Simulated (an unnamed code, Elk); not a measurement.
Files that Elk wrote for Rb, in atomic units. The calculation used DFT, PBE, all-electron APW+lo, Dirac cores, scalar-relativistic bands (Elk 11.2.3 with local patches).

```xyz
2
Lattice="-2.3790 2.3790 8.4887 2.3790 -2.3790 8.4887 2.3790 2.3790 -8.4887" Properties=species:S:1:pos:R:3 pbc="T T T"
Rb    2.3790    0.0000    4.2443
Rb    0.0000    0.0000    8.4887
```

Structure from Materials Project entry mp-639736 (possibly hypothetical), not relaxed further.

Settings: a Γ-centred 9×9×9 k mesh, Fermi–Dirac smearing of 0.0272 eV, R·Kmax = 8 on the mean sphere radius, lmax = 10, no spin polarisation; local orbitals for empty d or f shells were added to the species files; the unnamed code's LAPW agrees with Elk's plain run of this crystal in finding no gap (where the two part, Elk's levels and gaps are left out).

LINENGY.OUT

```
Species : 1 (Rb), atom : 1
 APW functions :
  l = 0, energy derivative = 0 :   0.1500000000    
  l = 1, energy derivative = 0 :   0.1500000000    
  l = 2, energy derivative = 0 :   0.1500000000    
  l = 3, energy derivative = 0 :   0.1500000000    
  l = 4, energy derivative = 0 :   0.1500000000    
  l = 5, energy derivative = 0 :   0.1500000000    
  l = 6, energy derivative = 0 :   0.1500000000    
  l = 7, energy derivative = 0 :   0.1500000000    
  l = 8, energy derivative = 0 :   0.1500000000    
  l = 9, energy derivative = 0 :   0.1500000000    
  l = 10, energy derivative = 0 :   0.1500000000    
 local-orbital functions :
  l.o. = 1, l = 0, energy derivative = 0 :   0.1500000000    
  l.o. = 1, l = 0, energy derivative = 1 :   0.1500000000    
  l.o. = 2, l = 1, energy derivative = 0 :   0.1500000000    
  l.o. = 2, l = 1, energy derivative = 1 :   0.1500000000    
  l.o. = 3, l = 0, energy derivative = 0 :   0.1500000000    
  l.o. = 3, l = 0, energy derivative = 0 :   -1.019868654    
  l.o. = 4, l = 1, energy derivative = 0 :   0.1500000000    
  l.o. = 4, l = 1, energy derivative = 0 :  -0.3932646710    
  l.o. = 5, l = 2, energy derivative = 0 :   0.3000000000    
  l.o. = 5, l = 2, energy derivative = 1 :   0.3000000000    
Species : 1 (Rb), atom : 2
 APW functions :
  l = 0, energy derivative = 0 :   0.1500000000    
  l = 1, energy derivative = 0 :   0.1500000000    
  l = 2, energy derivative = 0 :   0.1500000000    
  l = 3, energy derivative = 0 :   0.1500000000    
  l = 4, energy derivative = 0 :   0.1500000000    
  l = 5, energy derivative = 0 :   0.1500000000    
  l = 6, energy derivative = 0 :   0.1500000000    
  l = 7, energy derivative = 0 :   0.1500000000    
  l = 8, energy derivative = 0 :   0.1500000000    
  l = 9, energy derivative = 0 :   0.1500000000    
  l = 10, energy derivative = 0 :   0.1500000000    
 local-orbital functions :
  l.o. = 1, l = 0, energy derivative = 0 :   0.1500000000    
  l.o. = 1, l = 0, energy derivative = 1 :   0.1500000000    
  l.o. = 2, l = 1, energy derivative = 0 :   0.1500000000    
  l.o. = 2, l = 1, energy derivative = 1 :   0.1500000000    
  l.o. = 3, l = 0, energy derivative = 0 :   0.1500000000    
  l.o. = 3, l = 0, energy derivative = 0 :   -1.019868654    
  l.o. = 4, l = 1, energy derivative = 0 :   0.1500000000    
  l.o. = 4, l = 1, energy derivative = 0 :  -0.3932646710    
  l.o. = 5, l = 2, energy derivative = 0 :   0.3000000000    
  l.o. = 5, l = 2, energy derivative = 1 :   0.3000000000
```

EVALCORE.OUT

```
Species :    1 (Rb), atom :    1
 n =  1, l =  0, k =  1 :   -552.1327511    
 n =  2, l =  0, k =  1 :   -73.62144250    
 n =  2, l =  1, k =  1 :   -66.75923033    
 n =  2, l =  1, k =  2 :   -64.52540377    
 n =  3, l =  0, k =  1 :   -10.80503368    
 n =  3, l =  1, k =  1 :   -8.346758897    
 n =  3, l =  1, k =  2 :   -8.011218279    
 n =  3, l =  2, k =  2 :   -3.711463180    
 n =  3, l =  2, k =  3 :   -3.654502607    
Species :    1 (Rb), atom :    2
 n =  1, l =  0, k =  1 :   -552.1327511    
 n =  2, l =  0, k =  1 :   -73.62144250    
 n =  2, l =  1, k =  1 :   -66.75923033    
 n =  2, l =  1, k =  2 :   -64.52540377    
 n =  3, l =  0, k =  1 :   -10.80503368    
 n =  3, l =  1, k =  1 :   -8.346758897    
 n =  3, l =  1, k =  2 :   -8.011218279    
 n =  3, l =  2, k =  2 :   -3.711463180    
 n =  3, l =  2, k =  3 :   -3.654502607
```

(1) The reference level, the Fermi level, lies at 0.03474 Ha. How far below it, in eV, is the 2p1/2 level of the first atom?

Answers

(1) 1817.6 eV.

Wall time of the runs with 2 atoms in the input: unnamed code, 20 s on one thread (processor not recorded). Some hosts were shared with other jobs. The unnamed code was a development build.
